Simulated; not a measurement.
# Si2Ni: optics and the fine band structure, part 2 of 2

What do the bands imply for light and for carriers? Levels are solved on a fine mesh after the ground state. Runs: cell and atoms relaxed (PAW); reference run (PAW and LAPW).

DFT PBEsol. Earlier steps stand in the parts before.

**4. Reference run, fine mesh, LAPW**

input.yaml reads:

```yaml
crystal:
  lattice:
    - [0.0, 2.69408828502, 2.69408828502]
    - [2.69408828502, 0.0, 2.69408828502]
    - [2.69408828502, 2.69408828502, 0.0]
  atoms:
    - { symbol: Si, position: [0.25, 0.25, 0.25] }
    - { symbol: Si, position: [0.75, 0.75, 0.75] }
    - { symbol: Ni, position: [0.0, 0.0, 0.0] }
kpoints:
  mp_grid: { grid: [12, 12, 12] }
scf:
  occupations: { method: fermi_dirac, width: 0.05 }
hamiltonian:
  xc: pbesol
  pseudopotentials: { kind: all_electron, lapw: { basis_error: 0.001 } }
output:
  forces: true
  stress: true
  eigenvalues: true
  eigenstates:
    nscf_kmesh: { grid: [14, 14, 14] }
    de_dk: true
    e_range: [-14, 14]
  optics:
    e_range: [0, 25]
    de: 0.2
    sigma: 0.15
    bands: { spectra_wanted_up_to: 25 }
    nscf_kmesh: { grid: [14, 14, 14] }
    drude_damping: 0.1
checkpoint:
  write: ck
  write_wavefunctions: false
```

On the command line:

```bash
> dft run input.yaml --threads 2 --pin off --max-ram 6144MiB --backend cpu --events-out ev --progress --plain --runs-dir out
```

Log:

```text
LAPW: plane waves up to 8.812 Å⁻¹, error target 1.0e-3 eV per atom; small_component_spin mean_spin; Si in spheres of 1.063 Å, 12 of its electrons in bands, Dirac shells []; Ni in spheres of 1.270 Å, 18 of its electrons in bands, Dirac shells [] (how accurate: hamiltonian.pseudopotentials.lapw.basis_error, Limitations)
Engine: dft
Pseudopotentials: kind: all_electron
Pseudopotential: Si, LAPW, valence charge 12, lapw/all_electron/scalar/gaussian/Si, Koelling and Harmon's equation, gaussian nucleus
Pseudopotential: Ni, LAPW, valence charge 18, lapw/all_electron/scalar/gaussian/Ni, Koelling and Harmon's equation, gaussian nucleus
Functional definition: PBEsol
  exchange = pbesol_x
  correlation = pbesol_c
Crystal: 3 atoms, lattice volume = 39.108 Å³
Basis set: ecut = 295.8657277234852 eV, 459 PW (Γ), exchange–correlation at level 2
Bands: 26, of which v1, the nominal top of the filled ones, is band 21 counted from 1 (20 counted from 0)
Symmetry: 48 space group operations
Space group: Fm-3m (ITA 225), of the structure as read, at distance tolerance 3.4e-5 Å
k-points: 72 of 1728
Non-local potential: Si, projectors of the file, none
Non-local potential: Ni, projectors of the file, none
Initial density: superposition of atomic densities (chi_scale 0.1, normalization cell, long waves kept (reshape's long-wave potential 0.00 eV rms))
Initial wavefunctions: plane waves of lowest kinetic energy (no species holds an atomic orbital)
Functional: x = pbesol(κ = 0.804, μ = 0.12345679012345678), c = pbesol(β = 0.046)
iter 1 solved again at ethr=5.78e-3 eV; its pass at ethr=1.00e-1 eV (dr2=2.43e0 eV) is discarded
SCF iter   1: F=—  HF=-57106.313488 eV  |F-HF|=—  |Δ(HF+E_count)|=         —  Δρ=5.95e-2  dr2=2.42e0  ethr=5.78e-3  ⟨swp⟩=2.0  Hψ=12571  notcnv=0
preconditioner: auto → Kerker (q_TF=auto, 2.761 Å⁻¹)  [metal: Δε(μ)=0.080 eV  Ē_g=9.648 eV  σ=0.050 eV  W_gap=0.35  n_scr=14 (ndim 8)  ℏωp=25.2 eV  f_vac=0.000  D(μ)=0.62/eV (n_scr^D=0)]
SCF iter   2: F=—  HF=-57107.036458 eV  |F-HF|=—  |Δ(HF+E_count)|=   7.23e-1  Δρ=4.41e-2  dr2=5.86e-1  ethr=5.77e-3  ⟨swp⟩=2.5  Hψ=5446  notcnv=0  recentre
SCF iter   3: F=—  HF=-57105.905381 eV  |F-HF|=—  |Δ(HF+E_count)|=    1.13e0  Δρ=4.46e-2  dr2=1.42e0  ethr=1.39e-3  ⟨swp⟩=3.0  Hψ=5808  notcnv=0
SCF iter   4: F=—  HF=-57105.559742 eV  |F-HF|=—  |Δ(HF+E_count)|=   3.46e-1  Δρ=2.48e-2  dr2=4.24e-1  ethr=1.39e-3  ⟨swp⟩=2.0  Hψ=5400  notcnv=0
SCF iter   5: F=—  HF=-57105.452586 eV  |F-HF|=—  |Δ(HF+E_count)|=   1.07e-1  Δρ=1.02e-2  dr2=4.36e-2  ethr=1.01e-3  ⟨swp⟩=2.5  Hψ=5454  notcnv=0
SCF iter   6: F=—  HF=-57105.410833 eV  |F-HF|=—  |Δ(HF+E_count)|=   4.18e-2  Δρ=3.06e-3  dr2=7.22e-3  ethr=1.04e-4  ⟨swp⟩=2.2  Hψ=5420  notcnv=0
iter 7 solved again at ethr=1.23e-6 eV; its pass at ethr=1.72e-5 eV (dr2=5.18e-4 eV) is discarded
SCF iter   7: F=—  HF=-57105.407898 eV  |F-HF|=—  |Δ(HF+E_count)|=         —  Δρ=9.56e-4  dr2=5.17e-4  ethr=1.23e-6  ⟨swp⟩=2.0  Hψ=8884  notcnv=0
the basis was enlarged: its passes take 3.2 MiB over the memory plan, 2 of 2 planned eigensolver slots
SCF iter   8: F=—  HF=-57105.408071 eV  |F-HF|=—  |Δ(HF+E_count)|=   1.73e-4  Δρ=2.42e-4  dr2=3.67e-5  ethr=1.23e-6  ⟨swp⟩=3.0  Hψ=5221  notcnv=0
SCF iter   9: F=—  HF=-57105.408069 eV  |F-HF|=—  |Δ(HF+E_count)|=   2.04e-6  Δρ=7.61e-5  dr2=3.51e-6  ethr=8.74e-8  ⟨swp⟩=2.4  Hψ=5088  notcnv=0
SCF iter  10: F=—  HF=-57105.408069 eV  |F-HF|=—  |Δ(HF+E_count)|=   2.26e-7  Δρ=4.83e-5  dr2=1.45e-6  ethr=8.36e-9  ⟨swp⟩=2.1  Hψ=5067  notcnv=0
SCF iter  11: F=—  HF=-57105.408068 eV  |F-HF|=—  |Δ(HF+E_count)|=   7.45e-7  Δρ=1.02e-5  dr2=5.44e-8  ethr=3.45e-9  ⟨swp⟩=2.0  Hψ=5057  notcnv=0
SCF iter  12: F=—  HF=-57105.408068 eV  |F-HF|=—  |Δ(HF+E_count)|=   4.80e-8  Δρ=1.29e-6  dr2=4.57e-10  ethr=1.30e-10  ⟨swp⟩=2.1  Hψ=5059  notcnv=0
SCF iter  13: F=—  HF=-57105.408068 eV  |F-HF|=—  |Δ(HF+E_count)|=  5.24e-10  Δρ=3.56e-7  dr2=3.97e-11  ethr=1.94e-12 (applied; sched 1.09e-12)  ⟨swp⟩=2.5  Hψ=5103  notcnv=0
SCF iter  14: F=—  HF=-57105.408068 eV  |F-HF|=—  |Δ(HF+E_count)|=  7.28e-12  Δρ=7.67e-8  dr2=2.17e-12  ethr=1.89e-12 (applied; sched 1.00e-12)  ⟨swp⟩=2.0  Hψ=5054  notcnv=0
SCF iter  15: F=-57105.408068 eV  HF=-57105.408068 eV  |F-HF|=7.28e-12  |Δ(HF+E_count)|=  2.18e-11  Δρ=3.43e-8  dr2=6.20e-13  ethr=1.89e-12 (applied; sched 1.00e-12)  ⟨swp⟩=2.0  Hψ=5054  notcnv=0
SCF 1 converged in 15 iterations: F = -57105.408068 eV  dr2 = 6.20e-13
NSCF: frozen V_eff on 104 k-points
NSCF: frozen V_eff on 104 k-points
SCF converged after 15 iterations
Free energy (F): -57105.408068 eV
Harris-Foulkes:  -57105.408068 eV  (|F-HF|=7.28e-12)
Internal energy: -57105.400320 eV  (E = F + TS)
E sigma→0 (E₀):  -57105.404194 eV
Entropy (-TS):   -0.007748 eV (-2.583 meV/atom)
Fermi energy:    14.653270 eV
--- Per-component energies (eV) ---
  E_band       = -1703.673377
  E_kinetic    = 57803.199754
  E_xc         = -2805.218682
  E_electrostatic = -112103.381392  (all electrons and nuclei)
  E_smearing   = -0.007748  (= −TS)
  E_closure    = 0.000000  (closes the sum)
  E_atoms      = -57084.767189  (free atoms, spherical and without spin; not in F)
  Σ components = -57105.408068   (vs F -57105.408068, Δ=0.00e0)
  Basis errors (estimates in eV, not in F): energy 4.0e-4 per atom: plane waves 3.6e-4 (2.0e-4 summed), levels above the bands 4.6e-40, relativity 7.5e-9, radial functions 3.9e-5, core shells 8.1e-11; eigenvalues (radial functions only) 1.2e-6; not estimated: angular momenta, meshes, grids; target (lapw.basis_error) 1.0e-3; muffin-tin radii Si 1.063 Å, Ni 1.270 Å
--- Forces (eV/Å), atoms counted from 1 ---
  atom   1  Si    -0.00000000     0.00000000    -0.00000000
  atom   2  Si    -0.00000000     0.00000000     0.00000000
  atom   3  Ni     0.00000000    -0.00000000     0.00000000
  max |Σ_I F_I| component: 1.62e-17 eV/Å
--- Stress (GPa, compression-positive) ---
       -0.013693       0.000000       0.000000
        0.000000      -0.013693      -0.000000
        0.000000      -0.000000      -0.013693
  P = ⅓ Tr σ = -0.0137 GPa (-0.137 kbar)
--- Band table (eV; the first three rows and the last of 72) ---
  k-point 0: bands = ["-119.9889", "-119.9874", "-89.7137", "-76.2764", "-76.2764", "-76.2764", "-76.2719", "-76.2719", "-76.2719", "-50.2594", "-50.2594", "-50.2594", "0.6892", "9.3634", "9.3634", "9.3634", "11.0821", "11.0821", "14.4386", "16.3971", "16.3971", "16.3971", "16.8642", "16.8642", "16.8642", "19.3690"]
  k-point 1: bands = ["-119.9888", "-119.9874", "-89.7137", "-76.2763", "-76.2763", "-76.2763", "-76.2720", "-76.2720", "-76.2720", "-50.2594", "-50.2594", "-50.2594", "0.7931", "9.1569", "9.3966", "9.3966", "11.0620", "11.0620", "14.2540", "15.3934", "15.8493", "15.8493", "17.4235", "17.4235", "18.1486", "18.9826"]
  k-point 2: bands = ["-119.9888", "-119.9875", "-89.7137", "-76.2761", "-76.2761", "-76.2761", "-76.2722", "-76.2722", "-76.2722", "-50.2597", "-50.2594", "-50.2594", "1.1032", "8.5745", "9.4874", "9.4874", "11.0190", "11.0190", "13.2048", "15.1681", "15.1681", "15.3950", "17.5958", "17.5958", "18.6159", "19.0503"]
  k-point 71: bands = ["-119.9881", "-119.9881", "-89.7137", "-76.2770", "-76.2769", "-76.2742", "-76.2742", "-76.2713", "-76.2713", "-50.2602", "-50.2602", "-50.2598", "5.6796", "5.6796", "7.4888", "7.8099", "10.8578", "10.8578", "10.9836", "11.4253", "12.1880", "16.9063", "16.9063", "19.2268", "19.8853", "23.1354"]
--- Fermi surface from the table of eigenstates, both spin states counted (twice the sheets' area in a run without spin) ---
  How far the three rows differ hints at the mesh's error and does not bound it.
  reading                E - E_F (eV)   area (Å⁻²)  resistivity times mean free path along x, y, z (Ω·m²), under one mean free path over the surface
  by tetrahedra                0.0348       23.091  1.3239e-15  1.3239e-15  1.3239e-15
  by the states' slopes        0.0072       23.130  1.3218e-15  1.3218e-15  1.3218e-15
  on every second point        0.0663       18.688  1.6358e-15  1.6358e-15  1.6358e-15
```

Wall time 48 s (2 threads of Arm Neoverse V2, shared host); peak memory 0.52 GiB.

Dielectric function (mesh 14×14×14, lines of 0.15 eV; the Drude term is formed anew from the plasma energy of the Fermi-surface sheets, so it departs from the program's file; smoothed further over energy, so single values depart from the program's file; independent particles, no excitons); n, R and the loss function are for light polarised along x:

```csv
E (eV),Re εxx,Im εxx,n,R,loss
1.0,-20.62,22.84,2.25,0.752,0.024
2.0,11.35,18.32,4.06,0.471,0.039
3.0,-1.34,22.96,3.29,0.570,0.043
4.0,-0.52,11.75,2.37,0.458,0.085
5.0,-1.05,14.14,2.56,0.495,0.070
6.0,-4.15,11.88,2.05,0.536,0.075
7.0,-5.58,6.62,1.24,0.591,0.088
8.0,-4.47,4.42,0.95,0.586,0.112
9.0,-3.79,3.18,0.76,0.592,0.130
10.0,-2.97,2.20,0.60,0.592,0.161
11.0,-2.31,1.53,0.48,0.593,0.200
12.0,-1.87,1.36,0.47,0.557,0.255
13.0,-1.46,0.92,0.36,0.579,0.308
14.0,-1.14,0.69,0.31,0.578,0.390
15.0,-0.74,0.54,0.30,0.527,0.644
16.0,-0.53,0.49,0.31,0.471,0.933
17.0,-0.40,0.45,0.32,0.428,1.252
18.0,-0.23,0.35,0.31,0.390,2.008
19.0,-0.08,0.32,0.35,0.305,2.914
20.0,0.05,0.30,0.42,0.218,3.255
21.0,0.12,0.28,0.46,0.174,3.045
22.0,0.21,0.28,0.52,0.124,2.327
23.0,0.25,0.25,0.55,0.105,2.020
24.0,0.29,0.21,0.57,0.087,1.631
25.0,0.34,0.19,0.60,0.071,1.270
```

Sheets of the Fermi surface:

```csv
spin,band,filled share of the zone,states (1/eV/cell),mean speed (10⁶ m/s),area (1/Å²)
both,20,0.981,0.057,1.03,1.23
both,21,0.921,0.204,0.91,3.86
both,22,0.098,0.605,0.51,6.42
```

**5. All runs together**

| run | mesh | states at the Fermi level (1/eV/atom) | plasma energy x, y, z (eV) | mean speed (10⁶ m/s) |
| --- | --- | --- | --- | --- |
| reference run, PAW | 14×14×14 | 0.29 | 5.36, 5.36, 5.36 | 0.64 |
| reference run, LAPW | 14×14×14 | 0.29 | 5.35, 5.35, 5.35 | 0.64 |

**6. Summary of results**

This closing draws on all 2 parts.

| quantity | value |
| --- | --- |
| states at the Fermi level (PAW) | 0.29 per eV and atom |
| bare Sommerfeld coefficient | 0.68 mJ/(K² mol of atoms) |
| plasma energy (x, y, z) | 5.4, 5.4, 5.4 eV |
| strongest local maximum of Im εxx | 2.8 eV |
| peak of the loss function along x | 19.9 eV |

What this shows: It is a metal with 3 bands crossing the Fermi level, 0.29 states per eV and atom there and a mean speed of 0.64 × 10⁶ m/s. These are bare band values on this mesh, without coupling to phonons. The spectra hold no excitons and no local fields. Cautions: frozen-core PAW files fitted under PBE, their cores solved anew for the functional of the run; these sums move with the mesh, by several per cent and more for small sheets.
